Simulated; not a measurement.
Mg₃P₂O₈: field gradients at two levels of theory

Cell: a Materials Project structure (computed, not necessarily an observed phase), taken as it stands.

Space group P2_1/c (No. 14); a = 5.0798, b = 8.1909, c = 8.8338 Å, β = 121.00°.

| site | Wyckoff | site symmetry | x | y | z |
| --- | --- | --- | --- | --- | --- |
| Mg1 | 4e | 1 | 0.4880 | 0.8566 | 0.3912 |
| Mg5 | 2b | -1 | 0.5000 | 0.5000 | 0.5000 |
| P | 4e | 1 | 0.8368 | 0.8048 | 0.8007 |
| O11 | 4e | 1 | 0.6929 | 0.5753 | 0.1448 |
| O15 | 4e | 1 | 0.6827 | 0.8646 | 0.2388 |
| O19 | 4e | 1 | 0.1828 | 0.6991 | 0.3764 |
| O21 | 4e | 1 | 0.7604 | 0.8552 | 0.9410 |

One atom of each set is listed.

First run. The numbers come from a DFT calculation (PBE, plane waves and PAW, scalar-relativistic, 420 eV cutoff, Γ-centred 5×3×3 k-points, Fermi–Dirac smearing 0.02 eV).

```tsv
site	V_zz (10²¹ V/m²)	η
Mg1	1.53	0.27
Mg5	-1.06	0.56
P	-1.13	0.47
O11	8.51	0.45
O15	8.47	0.30
O19	8.73	0.45
O21	8.46	0.19
```

Second run. The same atoms and settings, except that the functional is LDA.

Question: Given the first result, estimate the second.

Answer: 

```
site   V_zz     η  change of V_zz
 Mg1   1.41  0.24           -0.12
 Mg5  -0.98  0.57           +0.08
   P  -1.13  0.50            0.00
 O11   8.24  0.47           -0.27
 O15   8.22  0.32           -0.25
 O19   8.46  0.47           -0.27
 O21   8.21  0.20           -0.25
```

The largest change of V_zz is on O19, from 8.73 to 8.46. In per cent, |V_zz| changes by -8 on Mg, 0 on P, -3 on O (all sites that start above 0.5).

For the first run: At this cell the PBE pressure is 6 GPa, so with PBE the cell would grow if it were relaxed. The entry's cell may itself be off. The largest force is 0.7 eV/Å, so the atoms aren't at the calculated equilibrium and relaxing them would move these values.
For the second run: The largest force is 0.3 eV/Å, so the atoms aren't at the calculated equilibrium and relaxing them would move these values.

Timing: of two timed runs behind this (inputs of 26 atoms), the shorter took 28 s of wall time and the longer 29 s, on one thread of Intel Xeon 6975P-C (Granite Rapids). Launch command: `dft run input.yaml --threads 1 --pin off --max-ram 2560MiB --backend cpu --events-out ev --progress --plain --runs-dir out`. The hosts were shared, so the times are rough. The program was a development build.
